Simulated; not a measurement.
# ZnH2SO5: the band gap up the ladder of functionals

The task here is to estimate one member of a computed series from the others.

Code: an electronic-structure code. PAW datasets, plane waves. Computed at 0 K without zero-point motion; spin polarisation is off.

### The cell

The cell was relaxed beforehand with r2SCAN.

The symmetry is C2/c (No. 15, monoclinic); a = 6.822 Å, b = 7.712 Å, c = 7.496 Å, β = 116.1° in the conventional setting, 9.84 Å³ an atom. Zn has 6 O at 2.05–2.16 Å; H has 1 O at 0.99 Å; S has 4 O at 1.47–1.49 Å; O has 1 S at 1.47 Å and 1 Zn at 2.05 Å; O has 1 S at 1.49 Å and 1 Zn at 2.06 Å.

Coordinates:

```cif
data_structure
_symmetry_space_group_name_H-M 'C2/c'
_symmetry_Int_Tables_number 15
_cell_length_a 6.8221
_cell_length_b 7.7121
_cell_length_c 7.4961
_cell_angle_alpha 90.000
_cell_angle_beta 116.107
_cell_angle_gamma 90.000
_cell_volume 354.15
loop_
_atom_site_label
_atom_site_type_symbol
_atom_site_symmetry_multiplicity
_atom_site_Wyckoff_symbol
_atom_site_fract_x
_atom_site_fract_y
_atom_site_fract_z
_atom_site_occupancy
Zn1 Zn 4 d 0.25000 0.25000 0.50000 1
H1 H 8 f 0.41225 0.04151 0.79443 1
S1 S 4 e 0.50000 0.58976 0.75000 1
O1 O 8 f 0.48209 0.69843 0.90318 1
O2 O 8 f 0.80250 0.97722 0.65908 1
O3 O 4 e 0.50000 0.11628 0.75000 1
```

Set-up of the first run:

Contents of input.yaml:

```yaml
crystal:
  lattice:
    - [3.4109833431, -3.8560292085, -0.0187563566]
    - [3.4109833431, 3.8560292085, -0.0187563566]
    - [-3.2616388159, 0.0, 6.7493557972]
  atoms:
    - { symbol: Zn, position: [0.0, 0.5, 0.5] }
    - { symbol: Zn, position: [0.5, 0.0, 0.0] }
    - { symbol: H, position: [0.3707335433, 0.4537597022, 0.7944294608] }
    - { symbol: H, position: [0.5462402978, 0.6292664567, 0.7055705392] }
    - { symbol: H, position: [0.6292664567, 0.5462402978, 0.2055705392] }
    - { symbol: H, position: [0.4537597022, 0.3707335433, 0.2944294608] }
    - { symbol: S, position: [0.910242813, 0.089757187, 0.75] }
    - { symbol: S, position: [0.089757187, 0.910242813, 0.25] }
    - { symbol: O, position: [0.7836536613, 0.1805227168, 0.9031830357] }
    - { symbol: O, position: [0.8194772832, 0.2163463387, 0.5968169643] }
    - { symbol: O, position: [0.2163463387, 0.8194772832, 0.0968169643] }
    - { symbol: O, position: [0.1805227168, 0.7836536613, 0.4031830357] }
    - { symbol: O, position: [0.8252857922, 0.7797229734, 0.6590837772] }
    - { symbol: O, position: [0.2202770266, 0.1747142078, 0.8409162228] }
    - { symbol: O, position: [0.1747142078, 0.2202770266, 0.3409162228] }
    - { symbol: O, position: [0.7797229734, 0.8252857922, 0.1590837772] }
    - { symbol: O, position: [0.3837205551, 0.6162794449, 0.75] }
    - { symbol: O, position: [0.6162794449, 0.3837205551, 0.25] }
kpoints:
  mp_grid: { grid: [6, 6, 4] }
  band_path:
    path:
      - [[0.0, 0.0, 0.0], [5.740536249825e-20, 3.869732456735e-20, 0.5], [-0.4875333915851, 0.4875333915851, 0.5]]
      - [[-0.5124666084149, -0.4875333915851, 0.5], [-0.5, -0.5, 0.5], [0.0, 0.0, 0.0], [-0.5, 0.5, 7.874064337712e-17]]
      - [[-0.5, -3.680205564214e-17, 0.5], [0.0, 0.0, 0.0], [-0.5, -3.518421407011e-17, -8.538138801682e-17]]
    npoints: 10
hamiltonian:
  xc: pbe
scf:
  occupations: { method: fermi_dirac, width: 0.02 }
  n_extra_bands: 8
output:
  forces: true
  stress: true
  eigenvalues: true
```

Among the steps run: PBE bands along the symmetry lines; r2SCAN at the same geometry; HSE06 at the same geometry; Single point with PBE0.

One table of the session follows, with a row left open; its other results are not shown here.

| level | gap (eV) |
| --- | --- |
| PBE | ? |
| r2SCAN | 5.25 |
| HSE06 | 6.63 |
| PBE0 | 7.39 |

**Question.** Estimate the row for PBE.

As computed: gap (eV): 4.61. In the column «gap (eV)» it is the lowest.

Meshes: PBE 6×6×4, r2SCAN 6×6×4, HSE06 4×4×2, PBE0 4×4×2

PBE reaches 70 % of the HSE06 value, and r2SCAN 79 %. PBE0 lies 0.76 eV above HSE06, which differs from it by screening the long-range exchange.

Caveats from the session: Warnings in the runs' records: stress scf threshold loose, stress exchange threshold loose.

Wall-clock times with 18 atoms in the input: r2SCAN single point, 4 s; PBE band structure, 7.5 s; HSE06 single point, 31 s; PBE0 single point, 53 s. They ran on one NVIDIA H100 GPU, with 4 threads of AMD EPYC 7R13 (Zen 3). Each time covers all that its run computed. The hosts were shared, so the times are rough. The program was a development build.
